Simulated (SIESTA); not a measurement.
**ErSb2 under changes of volume**

One of the cells (28.815 Å³/atom); the others are scaled copies at fixed shape and fractional positions:

```xyz
3
Lattice="1.7814 -3.1697 0.0000 1.7814 3.1697 0.0000 0.0000 0.0000 7.6550" Properties=species:S:1:pos:R:3 pbc="T T T"
Er    0.0000    0.0000    0.0000
Sb    0.8907    1.5848    2.4648
Sb    0.8907   -1.5848    5.1902
```

The cell comes from a database or a generator and needn't be the stable form of this composition.

```yaml
Program: SIESTA 5.4.2
Functional: PBE
Potentials_or_basis: PseudoDojo 0.4 standard NC with 3+ lanthanide files (PBE files)
Basis: DZP (energy shift 0.002 Ry)
Grid_cutoff: 800 Ry
Energy_shift: 0.002 Ry
k_mesh: 9 × 9 × 4
Occupations: fermi-dirac, width 0.05 eV
Spin: collinear spin, ferromagnetic start
Starting_moments: "[3.0, 0.0, 0.0] μB"
```

```tsv
volume (Å³/atom)	energy over the lowest point (meV/atom)	pressure (GPa)	largest force (eV/Å)
26.555	27.16	4.7	0.018
27.120	13.36	3.2	0.052
27.685	4.59	1.8	0.120
28.815	0.00	-0.4	0.246
29.380	3.56	-1.4	0.304
29.945	?	?	?
```

Q: What does the run at 29.945 Å³/atom give?

A: Energy over the lowest point 10.22 meV/atom; pressure -2.3 GPa; largest force 0.360 eV/Å.

Worked out: A Birch-Murnaghan fit of order 3 (a polynomial in V^(-2/3)) to the other rows has its minimum at 28.56 Å³/atom with B0 = V·E''(V) = 56 GPa and B' = 3.6 at fixed shape and positions, which overstates the stiffness. It gives 10.52 meV/atom at 29.945 Å³/atom, against the run's 10.22, and -dE/dV = -2.4 GPa, against -2.3.

Energies are extrapolated to zero smearing.

Caveats: the magnetic or orbital state may not be the lowest; semicore shells carry a single zeta, which can move pressures by several GPa and volumes by a few percent; the basis of atomic orbitals isn't converged, which shifts pressures, moduli and gaps.

Cost: 6 timed runs behind this (PBE single point; inputs of 3 atoms) needed 2.8 to 3.7 min of wall time each (median 3.3 min), on one thread of Intel Xeon 6975P-C (Granite Rapids). Launch command of the longest: `siesta < ErSb2.fdf > ErSb2.out 2>&1`. The hosts were shared with other jobs.
